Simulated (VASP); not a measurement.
Here is a VASP 6.6.1 calculation.

The input INCAR:

```
SYSTEM = Li2HfN2
PREC = Accurate
ENCUT = 520
EDIFF = 1E-6
ISMEAR = 0
SIGMA = 0.01
LREAL = .FALSE.
LASPH = .TRUE.
NELM = 80
ALGO = Normal
ISIF = 2
LWAVE = .FALSE.
LCHARG = .TRUE.
GGA = PE
LELF = .TRUE.
LVHAR = .TRUE.
NBANDS = 21
```

KPOINTS

```
regular mesh
0
G
  6 6 3
  0 0 0
```

The input POSCAR:

```
Li2HfN2
1.0
    3.3617453014      0.0000000000      0.0000000000
   -1.6808726507      2.9113587480      0.0000000000
    0.0000000000      0.0000000000      5.6324022022
Li Hf N
2 1 2
Direct
    0.6666666667      0.3333333333      0.3827900000
    0.3333333333      0.6666666667      0.6172100000
    0.0000000000      0.0000000000      0.0000000000
    0.6666666667      0.3333333333      0.7793800000
    0.3333333333      0.6666666667      0.2206200000
```

Potentials or basis: VASP PAW PBE potentials, release 64 (Li_sv, Hf_pv, N).

Launch:

```bash
$ cat potpaw_PBE.64/Li_sv/POTCAR potpaw_PBE.64/Hf_pv/POTCAR potpaw_PBE.64/N/POTCAR > POTCAR
$ mpirun -np 1 vasp_std > vasp.out
```

(1) What does it give for the band gap on the k mesh?

(2) Predict the largest force.

Answers

(1) 1.84 eV, indirect (least direct gap 2.71 eV).

(2) 0.649 eV/Å.

Caveat: spin-orbit coupling is left out, which moves the levels of the heavy elements; an odd mesh through Γ misses points on the zone boundary, where band edges often lie.

Cost: the PBE single point behind this (5 atoms in its input) took 25 s of wall time on one MPI rank of Intel Xeon 6975P-C (Granite Rapids). The host was shared, so the time is rough.
